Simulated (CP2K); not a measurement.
TiB2:

```
Ti B
1.0
     3.02920    0.00000    0.00000
    -1.51460    2.62336    0.00000
     0.00000    0.00000    3.22840
Ti B
1 2
Direct
  0.00000 0.00000 0.00000
  0.66667 0.33333 0.50000
  0.33333 0.66667 0.50000
```

Program: CP2K 2026.2. Alike in all runs: task band structure; no spin polarisation; cell as given; k mesh 10 × 10 × 8.

**Question.** Order these runs on this cell by their pressure, lowest first.
A. level LDA; potentials or basis GTH_POTENTIALS Ti GTH-PADE-q12, B GTH-PADE-q3; TZVP-MOLOPT-PBE-GTH basis; smearing fermi-dirac 0.05 eV; NGRIDS 5; points a segment of the path (NPOINTS) 10; CUTOFF of the grids 450 Ry
B. level r2SCAN; potentials or basis POTENTIAL_UZH Ti GTH-SCAN-q12, B GTH-SCAN-q3; TZVP-MOLOPT-SCAN-GTH basis; smearing fermi-dirac 0.0259 eV; NGRIDS 5; points a segment of the path (NPOINTS) 10; CUTOFF of the grids 675 Ry
C. level PBEsol; potentials or basis POTENTIAL_UZH Ti GTH-PBE-q12, B GTH-PBE-q3; TZVP-MOLOPT-PBE-GTH basis; smearing fermi-dirac 0.1 eV; NGRIDS 4; points a segment of the path (NPOINTS) 6; CUTOFF of the grids 450 Ry

**Answer.** A (-369.0 GPa), C (-343.0 GPa), B (-1.5 GPa).

Caveats: the basis of atomic orbitals isn't converged, which shifts pressures, moduli and gaps; the pressure on the cell as given is tens of GPa (some runs); the potentials were made for another functional, which shifts forces and pressure (some runs).

Wall times with 3 atoms in the input: PBEsol band structure, 3.1 min; LDA band structure, 3.1 min; r2SCAN band structure, 8.2 min. They ran on one thread of Arm Neoverse N1. Launch command: `OMP_NUM_THREADS=1 cp2k.psmp -i tib2_bands.inp -o tib2_bands.out`. This isn't a like-for-like benchmark. The hosts were shared with other jobs.
